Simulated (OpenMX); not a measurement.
# Ge (Cmcm) in OpenMX: a series of runs, part 2 of 2

OpenMX 3.8.5. The steps go on from the part before.

## Step 3: Single point, PBE+D3

The input, run.py:

```python
from ase.io import read
from ase.calculators.openmx import OpenMX
from ase.calculators.mixing import SumCalculator
from dftd3.ase import DFTD3

atoms = read('Ge.xyz')

def calculator():
    omx = OpenMX(
        label='Ge',
        command='openmx',
        nohup=True,
        xc='GGA-PBE',
        kpts=(7, 7, 5),
        system_currentdirectory='./',
        data_path='./DFT_DATA13',
        level_of_fileout=0,
        definition_of_atomic_species=[['Ge', 'Ge7.0-s3p2d2', 'Ge_PBE13']],
        atoms_speciesandcoordinates_unit='Ang',
        atoms_speciesandcoordinates=[['1', 'Ge', '0', '0', '0', 2.0, 2.0], ['2', 'Ge', '0', '0', '0', 2.0, 2.0]],
        scf_spinpolarization='off',
        scf_electronictemperature=580.226,
        scf_energycutoff=300.0,
        scf_maxiter=100,
        scf_eigenvaluesolver='band',
        scf_mixing_type='rmm-diisk',
        scf_init_mixing_weight=0.05,
        scf_min_mixing_weight=0.001,
        scf_max_mixing_weight=0.3,
        scf_mixing_history=25,
        scf_mixing_startpulay=8,
        scf_criterion=1e-08,
    )
    return SumCalculator([omx, DFTD3(method='pbe', damping='d3zero')])

atoms.calc = calculator()
print('stress_eV_A3', atoms.get_stress().round(8).tolist())
print('forces_eV_A', atoms.get_forces().round(6).tolist())
print('energy_eV', round(atoms.get_potential_energy(), 6))
print('dispersion_eV', round(atoms.calc.mixer.calcs[1].get_potential_energy(atoms), 6))
```

The input, Ge.xyz:

```xyz
2
Lattice="1.4880529250 -2.5946896100 0.0000000000 1.4880529250 2.5946896100 0.0000000000 0.0000000000 0.0000000000 4.7275957900" Properties=species:S:1:pos:R:3 pbc="T T T"
Ge     1.4880529250      0.8643085973      1.1818989475
Ge     1.4880529250     -0.8643085973      3.5456968425
```

Potentials or basis: OpenMX 2013 PBE set, Ge7.0-s3p2d2, grid cutoff 300 Ry.

Command:

```sh
python run.py > run.log
```

Log:

```text
Required cutoff energy (Ryd) for 3D-grids = 300.0000
      Used cutoff energy (Ryd) for 3D-grids = 302.2913, 302.2913, 296.9023
  Num. of grids of a-, b-, and c-axes = 27, 27, 49

  Num.Grid1.    27
  Num.Grid2.    27
  Num.Grid3.    49

  Cell_Volume =    246.360247007904 (Bohr^3)
  GridVol     =      0.006896790320 (Bohr^3)
  Cell vectors (bohr) of the grid cell (gtv)
    gtv_a =  0.104148603139, -0.181601940308,  0.000000000000
    gtv_b =  0.104148603139,  0.181601940308,  0.000000000000
    gtv_c =  0.000000000000,  0.000000000000,  0.182323686283
    |gtv_a| =  0.209347071294
    |gtv_b| =  0.209347071294
    |gtv_c| =  0.182323686283

***********************************************************

***********************************************************
                  SCF history at MD= 1
***********************************************************

   SCF=   1  NormRD=  1.000000000000  Uele= -2.898841500882
   SCF=   2  NormRD=  0.153065918883  Uele= -2.899994188254
   SCF=   3  NormRD=  0.145375072398  Uele= -2.900951094715
   SCF=   4  NormRD=  0.102558084763  Uele= -2.906239290194
   SCF=   5  NormRD=  0.072333910239  Uele= -2.909924222108
   SCF=   6  NormRD=  0.051010598939  Uele= -2.912497791772
   SCF=   7  NormRD=  0.035972007571  Uele= -2.914297819263
   SCF=   8  NormRD=  0.025367886496  Uele= -2.915557976185
   SCF=   9  NormRD=  0.000509831992  Uele= -2.918526278130
   SCF=  10  NormRD=  0.000010108688  Uele= -2.918504809533
   SCF=  11  NormRD=  0.000000874200  Uele= -2.918505790443
   SCF=  12  NormRD=  0.000000330997  Uele= -2.918505686769
   SCF=  13  NormRD=  0.000000086530  Uele= -2.918505683955

***********************************************************
        Total energy (Hartree) at MD = 1
***********************************************************

  Uele.         -2.918505683955

  Ukin.          2.825924205261
  UH0.        -155.733828888831
  UH1.           0.001134380467
  Una.          -3.596205020986
  Unl.           1.215121815177
  Uxc0.         -2.535475923101
  Uxc1.         -2.535475923101
  Ucore.       150.092475347012
  Uhub.          0.000000000000
  Ucs.           0.000000000000
  Uzs.           0.000000000000
  Uzo.           0.000000000000
  Uef.           0.000000000000
  UvdW           0.000000000000
  Utot.        -10.266330008103

  Note:
[... 19 lines left out ...]
  (see also PRB 72, 045121(2005) for the energy contributions)

  Chemical potential (Hartree)      -0.163985324789

***********************************************************
           Eigenvalues (Hartree) of SCF KS-eq.
***********************************************************

   Chemical Potential (Hatree) =  -0.16398532478866
   Number of States            =   7.99999999999993
   Eigenvalues
              Up-spin           Down-spin

   kloop=0
   k1=  -0.42857 k2=  -0.42857 k3=  -0.40000

    1   -0.43385153229829  -0.43385153229829
    2   -0.40502161696245  -0.40502161696245
    3   -0.34554817154440  -0.34554817154440
    4   -0.31579507937501  -0.31579507937501
    5   -0.14508747536455  -0.14508747536455
    6   -0.09792140612572  -0.09792140612572
    7    0.01479911118045   0.01479911118045
    8    0.06026061107861   0.06026061107861
    9    0.21909465363034   0.21909465363034
   10    0.26138187755205   0.26138187755205
   11    0.29429108796974   0.29429108796974
   12    0.32249477350195   0.32249477350195
   [... 26 higher levels ...]

   kloop=1
   k1=  -0.42857 k2=  -0.42857 k3=  -0.20000

    1   -0.45996467527735  -0.45996467527735
    2   -0.41289261655457  -0.41289261655457
    3   -0.30261053435356  -0.30261053435356
    4   -0.25340879520269  -0.25340879520269
    5   -0.17491334136133  -0.17491334136133
    6   -0.09426665823932  -0.09426665823932
    7   -0.05648849381065  -0.05648849381065
    8   -0.01083731423660  -0.01083731423660
    9    0.19940419584899   0.19940419584899
   10    0.23057225186141   0.23057225186141
   11    0.38344811161367   0.38344811161367
   12    0.43311678278682   0.43311678278682
   [... 26 higher levels ...]

   [... 120 further k-points ...]

   kloop=122
   k1=   0.00000 k2=  -0.00000 k3=   0.00000

    1   -0.65929997779563  -0.65929997779563
    2   -0.44341717442025  -0.44341717442025
    3   -0.37115585886970  -0.37115585886970
    4    0.07740820756852   0.07740820756852
    5    0.08178267073528   0.08178267073528
    6    0.15552547361856   0.15552547361856
    7    0.15993837338159   0.15993837338159
    8    0.20550501606059   0.20550501606059
    9    0.27464494079213   0.27464494079213
   10    0.38616395170799   0.38616395170799
   11    0.39389329223662   0.39389329223662
   12    0.39411943895832   0.39411943895832
   [... 26 higher levels ...]

***********************************************************
                   Mulliken populations
***********************************************************

  Total spin moment (muB)   0.000000000

                    Up spin      Down spin     Sum           Diff
      1   Ge      2.000000000  2.000000000   4.000000000   0.000000000
      2   Ge      2.000000000  2.000000000   4.000000000   0.000000000

 Sum of MulP: up   =     4.00000 down          =     4.00000
              total=     8.00000 ideal(neutral)=     8.00000

  Decomposed Mulliken populations

    1   Ge          Up spin      Down spin     Sum           Diff
            multiple
  s           0    0.877215661  0.877215661   1.754431321   0.000000000
   sum over m      0.877215661  0.877215661   1.754431321   0.000000000
  s           1    0.035720647  0.035720647   0.071441294   0.000000000
   sum over m      0.035720647  0.035720647   0.071441294   0.000000000
  s           2    0.002451413  0.002451413   0.004902826   0.000000000
   sum over m      0.002451413  0.002451413   0.004902826   0.000000000
   sum over m+mul  0.915387721  0.915387721   1.830775442   0.000000000
  px          0    0.324506336  0.324506336   0.649012672   0.000000000
  py          0    0.323618355  0.323618355   0.647236711   0.000000000
  pz          0    0.327850695  0.327850695   0.655701389   0.000000000
   sum over m      0.975975386  0.975975386   1.951950772   0.000000000
  px          1   -0.012376615 -0.012376615  -0.024753229   0.000000000
  py          1   -0.012322102 -0.012322102  -0.024644205   0.000000000
  pz          1   -0.010710935 -0.010710935  -0.021421870   0.000000000
   sum over m     -0.035409652 -0.035409652  -0.070819304   0.000000000
   sum over m+mul  0.940565734  0.940565734   1.881131468   0.000000000
  d3z^2-r^2   0    0.036275404  0.036275404   0.072550808   0.000000000
  dx^2-y^2    0    0.035169423  0.035169423   0.070338846   0.000000000
  dxy         0    0.035588428  0.035588428   0.071176856   0.000000000
  dxz         0    0.038791378  0.038791378   0.077582756   0.000000000
  dyz         0    0.038772732  0.038772732   0.077545465   0.000000000
   sum over m      0.184597365  0.184597365   0.369194731   0.000000000
  d3z^2-r^2   1   -0.008297202 -0.008297202  -0.016594405   0.000000000
  dx^2-y^2    1   -0.008230828 -0.008230828  -0.016461656   0.000000000
  dxy         1   -0.008256046 -0.008256046  -0.016512091   0.000000000
  dxz         1   -0.007906512 -0.007906512  -0.015813025   0.000000000
  dyz         1   -0.007860232 -0.007860232  -0.015720463   0.000000000
   sum over m     -0.040550820 -0.040550820  -0.081101640   0.000000000
   sum over m+mul  0.144046545  0.144046545   0.288093091   0.000000000

    2   Ge          Up spin      Down spin     Sum           Diff
            multiple
  s           0    0.877215661  0.877215661   1.754431321   0.000000000
   sum over m      0.877215661  0.877215661   1.754431321   0.000000000
  s           1    0.035720647  0.035720647   0.071441294   0.000000000
   sum over m      0.035720647  0.035720647   0.071441294   0.000000000
  s           2    0.002451413  0.002451413   0.004902826   0.000000000
   sum over m      0.002451413  0.002451413   0.004902826   0.000000000
   sum over m+mul  0.915387721  0.915387721   1.830775442   0.000000000
  px          0    0.324506336  0.324506336   0.649012672   0.000000000
  py          0    0.323618355  0.323618355   0.647236711   0.000000000
  pz          0    0.327850695  0.327850695   0.655701389   0.000000000
   sum over m      0.975975386  0.975975386   1.951950772   0.000000000
  px          1   -0.012376615 -0.012376615  -0.024753229   0.000000000
  py          1   -0.012322102 -0.012322102  -0.024644205   0.000000000
  pz          1   -0.010710935 -0.010710935  -0.021421870   0.000000000
   sum over m     -0.035409652 -0.035409652  -0.070819304   0.000000000
   sum over m+mul  0.940565734  0.940565734   1.881131468   0.000000000
  d3z^2-r^2   0    0.036275404  0.036275404   0.072550808   0.000000000
  dx^2-y^2    0    0.035169423  0.035169423   0.070338846   0.000000000
  dxy         0    0.035588428  0.035588428   0.071176856   0.000000000
  dxz         0    0.038791378  0.038791378   0.077582756   0.000000000
  dyz         0    0.038772732  0.038772732   0.077545465   0.000000000
   sum over m      0.184597365  0.184597365   0.369194731   0.000000000
  d3z^2-r^2   1   -0.008297202 -0.008297202  -0.016594405   0.000000000
  dx^2-y^2    1   -0.008230828 -0.008230828  -0.016461656   0.000000000
  dxy         1   -0.008256046 -0.008256046  -0.016512091   0.000000000
  dxz         1   -0.007906512 -0.007906512  -0.015813025   0.000000000
  dyz         1   -0.007860232 -0.007860232  -0.015720463   0.000000000
   sum over m     -0.040550820 -0.040550820  -0.081101640   0.000000000
   sum over m+mul  0.144046545  0.144046545   0.288093091   0.000000000

***********************************************************
       xyz-coordinates (Ang) and forces (Hartree/Bohr)
***********************************************************

<coordinates.forces
  2
    1    Ge     1.48805   0.86431   1.18190  -0.000000010531 -0.000143047078  0.000000349693
    2    Ge     1.48805  -0.86431   3.54570   0.000000010531  0.000143047078 -0.000000349693
coordinates.forces>

***********************************************************
       Fractional coordinates of the final structure
***********************************************************

     1     Ge     0.33344662999980   0.66655337000020   0.25000000000000
     2     Ge     0.66655337000020   0.33344662999980   0.75000000000000
```

What came out:

```yaml
Free_energy: -279.7455 eV
Pressure: 3.3 GPa
Largest_force: 0.007 eV/Å
Band_gap_on_the_k_mesh: none (metal or under the smearing width)
Dispersion_energy_per_atom: -0.189 eV
```

Forces in eV/Å, atoms in the order of the input:
```
Ge   0.000 -0.007  0.000
Ge   0.000  0.007  0.000
```

Caveat: the basis of atomic orbitals isn't converged, which shifts pressures, moduli and gaps; pairwise dispersion overbinds metals, which lowers pressure and volume.
